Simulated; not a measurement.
**What DFT gives for BeAu**

```yaml
crystal:
  lattice:
    - [4.68380, 0.00000, 0.00000]
    - [0.00000, 4.68380, 0.00000]
    - [0.00000, 0.00000, 4.68380]
  atoms:
    - { symbol: Au, position: [0.15000, 0.15000, 0.15000] }
    - { symbol: Au, position: [0.35000, 0.85000, 0.65000] }
    - { symbol: Au, position: [0.65000, 0.35000, 0.85000] }
    - { symbol: Au, position: [0.85000, 0.65000, 0.35000] }
    - { symbol: Be, position: [0.84400, 0.84400, 0.84400] }
    - { symbol: Be, position: [0.65600, 0.15600, 0.34400] }
    - { symbol: Be, position: [0.34400, 0.65600, 0.15600] }
    - { symbol: Be, position: [0.15600, 0.34400, 0.65600] }
```

Single point with PBE, no spin polarisation. Cutoff 420 eV, PAW datasets, 7×7×7 Γ-centred k mesh, fermi-dirac filling (width 0.1391 eV).

At the Fermi level: It is a metal, with about 1.4 states/eV a cell as the mean within 0.25 eV of the Fermi level.
Stress: The pressure is 3.1 GPa (compression positive), so with the atoms held at these fractions the cell would first expand.
Charges: Bader charges in e: Be +1.49, Au -1.49. In the mean Be gives up most and Au takes most.
Forces: The largest is on Au1 (and as large on other atoms): 0.13 eV/Å, components (0.07, 0.07, 0.07). It makes 180° with the line to a nearest neighbour, Be5 at 2.48 Å, pointing away from it.
Formation energy: -0.14 eV an atom against the elements' usual phases (free molecules for gases, crystals otherwise, with no correction for O₂ or N₂), so it is bound against them; other compounds may still compete. Relaxing would lower it.

Origin: a database entry at a rescaled volume.

The run behind this (8 atoms in its input) needed 81 s of wall time on one thread (processor not recorded). The program was a development build.
